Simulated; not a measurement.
The system is ScAs.

```
CELL_PARAMETERS angstrom
0.00000 2.73200 2.73200
2.73200 0.00000 2.73200
2.73200 2.73200 0.00000
ATOMIC_POSITIONS crystal
As 0.50000 0.50000 0.50000
Sc 0.00000 0.00000 0.00000
```

* Program: an electronic-structure code
* Task: relaxation of cell and atoms
* Functional: PBE
* Dispersion: D3(BJ)
* Potentials or basis: all-electron LAPW, scalar-relativistic
* Basis error allowed: 0.001 eV/atom
* k mesh: 8 × 8 × 8
* Occupations: fermi-dirac, width 0.05 eV
* Spin: no spin polarisation

At the start: volume 20.39 Å³/atom.

Q: Where does the relaxation end?

A: Over 5 steps the energy falls by 5.2 meV/atom and the volume is 19.78 Å³/atom (-3.0 %); space group Fm-3m (No. 225, to 0.05 Å).

Step by step:
| step | energy change (eV) | largest force (eV/Å) | volume (Å³) |
| --- | --- | --- | --- |
| 1 | 0.0000 | 0.0000 | 40.78 |
| 2 | -0.0050 | 0.0000 | 38.71 |
| 3 | -0.0104 | 0.0000 | 39.60 |
| 4 | -0.0104 | 0.0000 | 39.56 |
| 5 | -0.0104 | 0.0000 | 39.56 |

Final structure:
```yaml
crystal:
  lattice:
    - [0.00000, 2.70441, 2.70441]
    - [2.70441, 0.00000, 2.70441]
    - [2.70441, 2.70441, 0.00000]
  atoms:
    - { symbol: As, position: [0.50000, 0.50000, 0.50000] }
    - { symbol: Sc, position: [0.00000, 0.00000, 0.00000] }
```

Time and hardware: the PBE+D3(BJ) cell relaxation behind this (2 atoms in its input) took 22 s of wall time on one thread of Arm Neoverse V1, with a peak memory of 0.29 GiB. Launch command: `dft run input.yaml --threads 1 --pin off --max-ram 3072MiB --backend cpu --events-out ev --progress --plain --runs-dir out`. The host was shared with other jobs. The program was a development build.
